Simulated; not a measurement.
A vibration from a frozen displacement in AlGaN2

These are results of DFT r2SCAN, scalar-relativistic, plane waves, PAW, not measurements. The runs took a 500 eV cutoff, a Γ-centred 12×12×6 mesh and Gaussian smearing (0.05 eV). No spin polarisation. Energies are free energies at this smearing, counted from the undisturbed cell; pressure is positive in compression.

The undisturbed cell (relaxed at this level; it needn't be the usual structure):

```yaml
crystal:
  lattice:
    - [3.14336, 0.00000, 0.00000]
    - [-1.57168, 2.72223, 0.00000]
    - [0.00000, 0.00000, 5.09305]
  atoms:
    - { symbol: Al, position: [0.00000, 0.00000, 0.99931] }
    - { symbol: Ga, position: [0.66667, 0.33333, 0.49730] }
    - { symbol: N, position: [0.66667, 0.33333, 0.11220] }
    - { symbol: N, position: [0.00000, 0.00000, 0.62758] }
```

Atom 2 (Ga) is moved by x along the Cartesian unit vector (0.000, 0.000, 1.000); the cell and all other atoms stay fixed. The cell's volume is 43.58 Å³; the moved atoms weigh 69.723 u together and the others 54.996 u.

```csv
x (Å),ΔE (meV/cell),total force on the moved atoms along the move (eV/Å),pressure (GPa)
-0.2000,526.23,5.9147,2.8407
-0.1200,171.89,3.0697,0.7694
-0.0400,17.43,0.8894,0.0019
0.0000,0.00,0.0025,0.0026
0.0800,59.87,-1.4273,0.5975
0.1600,217.71,-2.4565,1.7872
```

Problem. What frequency belongs to this motion?

Solution. The force constant is k = −dF/dx = 20.739 eV/Å², from the parabola through x = -0.0400, 0 and 0.0800. In every cell the moved atoms swing against the rest, so the mass is μ = m₁m₂/(m₁ + m₂) = 30.745 u, and ν̃ = 521.5 cm⁻¹ × √(|k|/μ) = 428 cm⁻¹. Steps this long are already anharmonic: the energies of the same points give k = 19.734 eV/Å², so the harmonic k is uncertain by that gap or more. The pattern needn't be a normal mode: ν̃² is then a weighted mean of the squared nonzero frequencies at the zone centre of this cell, taken without macroscopic field, so it lies between the lowest and the highest of them.

Problem. How far does the harmonic law reach?

Solution. At x = -0.200 Å, kx²/2 = 414.78 meV against the computed 526.23 meV (+26.9 %): the well stiffens in this direction at large amplitude.

Cost: 6 of the runs behind this (r2SCAN single point; inputs of 4 atoms) took 4.4 to 31 s of wall time each (median 30 s), on 1 to 2 threads of Intel Xeon 6975P-C (Granite Rapids) or Intel Xeon at 2.5 GHz (Skylake/Cascade Lake). Launch command of the longest: `dft run input.yaml --threads 1 --pin off --max-ram 2560MiB --backend cpu --events-out ev --progress --plain --runs-dir out`. The hosts were shared with other jobs. The program was a development build.
